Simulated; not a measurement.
# ZnS with Cr replacing Zn, one structure, two calculations

Cell: a supercell of ZnS (space group P6_3mc) built from a structure deposited in the COD, with the ions relaxed around the defect (PBE).

```
CELL_PARAMETERS angstrom
5.73405 3.31056 0.00000
-5.73405 3.31056 0.00000
0.00000 0.00000 12.52000
ATOMIC_POSITIONS crystal
Cr 0.00154 0.99481 0.99773
Zn 0.33090 0.66732 0.00459
Zn 0.67240 0.33608 0.00467
Zn 0.00045 0.00083 0.49979
Zn 0.33396 0.66709 0.49936
Zn 0.66703 0.33419 0.49935
Zn 0.33451 0.33429 0.25121
Zn 0.66293 0.99850 0.25198
Zn 0.99880 0.66306 0.25241
Zn 0.33517 0.00210 0.74631
Zn 0.66857 0.66885 0.74732
Zn 0.00181 0.33318 0.74663
S 0.99805 0.99854 0.17996
S 0.33175 0.66580 0.18860
S 0.66643 0.33259 0.18864
S 0.00148 0.00067 0.68750
S 0.33469 0.66790 0.68863
S 0.66906 0.33555 0.68862
S 0.33258 0.33274 0.43727
S 0.66808 0.00067 0.43774
S 0.00052 0.66855 0.43788
S 0.33707 0.00655 0.93914
S 0.66588 0.66959 0.94047
S 0.00284 0.32498 0.93974
```

Atoms are numbered from 1 in the order listed; like atoms form one site, named after its first atom.

First run. Computed with an electronic-structure code: DFT, PBE, plane waves and PAW, scalar-relativistic, collinear spin, 420 eV cutoff, Γ-centred 3×3×2 k-points, Fermi–Dirac smearing 0.01 eV, cell charge +1. Start moments as typed (μB): 3 on each Cr, none on the rest.

```tsv
site	atom	V_zz (10²¹ V/m²)	η	m (μB)
Cr	1	5.51	0.53	2.56
Zn2	2	-2.40	0.16	0.01
Zn3	3	-2.42	0.17	0.01
Zn7	7	2.08	0.26	0.00
Zn8	8	2.18	0.33	0.00
Zn9	9	2.51	0.27	0.00
Zn10	10	3.12	0.06	0.00
Zn11	11	3.03	0.05	0.00
Zn12	12	3.12	0.08	0.00
S13	13	2.76	0.39	-0.04
S17	17	-0.13	0.83	0.00
S22	22	1.92	0.96	-0.02
S23	23	2.17	0.94	-0.02
S24	24	1.45	0.52	-0.04
```

Second run. The same atoms and settings, except that a Hubbard term is added (U = 3.5 eV on Cr d).

(1) What does the second run give?

Results:

(1) 

```tsv
site	atom	V_zz	η	change of V_zz	m (μB)
Cr	1	6.86	0.53	+1.35	2.95
Zn2	2	-2.24	0.15	+0.16	0.00
Zn3	3	-2.27	0.16	+0.15	0.00
Zn7	7	1.90	0.30	-0.18	0.00
Zn8	8	2.06	0.35	-0.12	0.00
Zn9	9	2.43	0.28	-0.08	0.00
Zn10	10	2.97	0.07	-0.15	0.00
Zn11	11	2.87	0.05	-0.16	0.00
Zn12	12	3.01	0.07	-0.11	0.00
S13	13	2.89	0.63	+0.13	-0.10
S17	17	-0.17	0.59	-0.04	-0.01
S22	22	1.98	0.94	+0.06	-0.08
S23	23	-3.15	0.82	–	-0.07
S24	24	2.31	0.10	+0.86	-0.10
```

The largest change of V_zz along a kept axis is on Cr, from 5.51 to 6.86. In per cent, |V_zz| changes by +24 on Cr, -9 to -3 on Zn, +4 on S (all sites that start above 2, bar those whose gradient vanishes or changes sign or whose main axis turns by over 40°). Where |V_zz| stays above 0.1 and the axes keep their order, η moves most on S24, from 0.52 to 0.10. On S23 the largest principal value lies along another axis in the second run, so the two V_zz can't be compared directly. The table leaves out 10 of the 24 sites, with |V_zz| up to 1.51; their tensors move by 0.10 at most along any direction. The statements above cover all sites. The absolute magnetisation of the cell goes from 3.5 to 4.2 μB.

The defect repeats with the cell of 24 atoms, so it feels its images: sites between two images don't show the values beside a lone defect, and zeros or small values of η there can come from the images' arrangement. S and Zn carry a gradient in the pure host already, so the values there aren't the defect's effect alone. A uniform background compensates the cell's charge. The defect cell has no gap above 0.1 eV on its mesh, so the values can hang on the smearing and the k-mesh.
For the first run: The centre was started off its lattice site, so that it could distort.

Time and hardware: of two timed runs behind this (inputs of 24 atoms), the shorter took 5.7 min of wall time and the longer 7.7 min, on 4 threads of Arm Neoverse V1. Launch command: `dft run input.yaml --threads 4 --pin off --max-ram 8192MiB --backend cpu --events-out ev --progress --plain --runs-dir out`. The machines were shared, and the program was a development build.
